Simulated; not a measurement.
## Li₄Be₃P₃ClO₁₂, one structure, two calculations

Cell: a Materials Project structure (computed, not necessarily an observed phase), atoms as given.

Space group P-43n (No. 218); a = 8.1147 Å.

| site | Wyckoff | site symmetry | x | y | z |
| --- | --- | --- | --- | --- | --- |
| Li | 8e | .3. | 0.3248 | 0.3248 | 0.6752 |
| Be | 6d | -4.. | 0.5000 | 0.7500 | 0.0000 |
| P | 6c | -4.. | 0.5000 | 0.0000 | 0.2500 |
| Cl | 2a | 23. | 0.5000 | 0.5000 | 0.5000 |
| O | 24i | 1 | 0.3641 | 0.0826 | 0.6440 |

One atom of each set is listed.

First run. Method: Kohn–Sham DFT, PBE, plane waves and PAW, scalar-relativistic, 420 eV cutoff, Γ-centred 3×3×3 k-points, Fermi–Dirac smearing 0.02 eV.

| site | V_zz (10²¹ V/m²) | η |
| --- | --- | --- |
| Be | -0.076 | 0.00 |
| P | -0.28 | 0.00 |
| O | 9.54 | 0.35 |

Second run. The same atoms and settings, except that the functional is r2SCAN and the cutoff is 500 eV.

**Question.** What does the second run give?

**Answer.** 

```json
{"site": "Be", "V_zz": "-0.072", "η": "0.00", "change of V_zz": "0.00"}
{"site": "P", "V_zz": "-0.21", "η": "0.00", "change of V_zz": "+0.07"}
{"site": "O", "V_zz": "9.68", "η": "0.33", "change of V_zz": "+0.14"}
```

The largest change of V_zz is on O, from 9.54 to 9.68. In per cent, |V_zz| changes by +1 on O (all sites that start above 0.5). Sites with |V_zz| of 0.02 or less aren't listed.

For the second run: The largest force is 0.4 eV/Å, so the atoms aren't at the calculated equilibrium and relaxing them would move these values.

Of two timed runs behind this (inputs of 46 atoms), the shorter needed 84 s of wall time and the longer 2.5 min, on one thread of Arm Neoverse V1. Launch command: `dft run input.yaml --threads 1 --pin off --max-ram 2560MiB --backend cpu --events-out ev --progress --plain --runs-dir out`. The hosts were shared, and the program was a development build.
